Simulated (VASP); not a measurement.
A run of VASP 6.6.1 is set up as follows.

Contents of INCAR:

```
SYSTEM = TaS2
  PREC = Accurate
  ENCUT = 520
  EDIFF = 1E-8
  ISMEAR = 0
  SIGMA = 0.02
  LREAL = .False.
  LASPH = .True.
  NELM = 100
  ALGO = Fast
  ISIF = 2
  LWAVE = .False.
  LCHARG = .False.
  GGA = PS
  LEFG = .True.
```

Contents of KPOINTS:

```
regular mesh
0
Gamma
  9 9 9
  0 0 0
```

Contents of POSCAR:

```
TaS2
1.0
    1.6688130158      0.9634896439      6.3284135830
   -1.6688130158      0.9634896439      6.3284135830
    0.0000000000     -1.9269792878      6.3284135830
Ta S
1 2
Direct
    0.1667489900      0.1667489900      0.1667489900
    0.4184459300      0.4184459300      0.4184459300
    0.5818050800      0.5818050800      0.5818050800
```

Potentials or basis: VASP PAW PBE potentials, release 64 (Ta_pv, S).

Launch:

```bash
$ cat potpaw_PBE.64/Ta_pv/POTCAR potpaw_PBE.64/S/POTCAR > POTCAR
$ mpirun -np 1 vasp_std > vasp.out
```

**Question.** Predict the band gap on the k mesh.

**Answer.** None (metal or under the smearing width).

**Question.** What does it give for the pressure?

**Answer.** -2.7 GPa.

**Question.** What does it give for the largest force?

**Answer.** 0.057 eV/Å.

Electric field gradients, principal values (V/Å²):
| atom | Vxx | Vyy | Vzz |
| --- | --- | --- | --- |
| 1 Ta | 80.404 | 80.404 | -160.808 |
| 2 S | 20.273 | 20.273 | -40.546 |
| 3 S | 20.034 | 20.034 | -40.068 |

Caveat: the PAW data sets were made with another functional, which shifts forces and pressure a little. The run has no spin-orbit coupling, so splittings on Ta are missing.

Cost: the VASP run behind this (3 atoms in its input) took 3.3 min (wall time) on one MPI rank of Intel Xeon 6975P-C (Granite Rapids). The host was shared, so the time is rough.
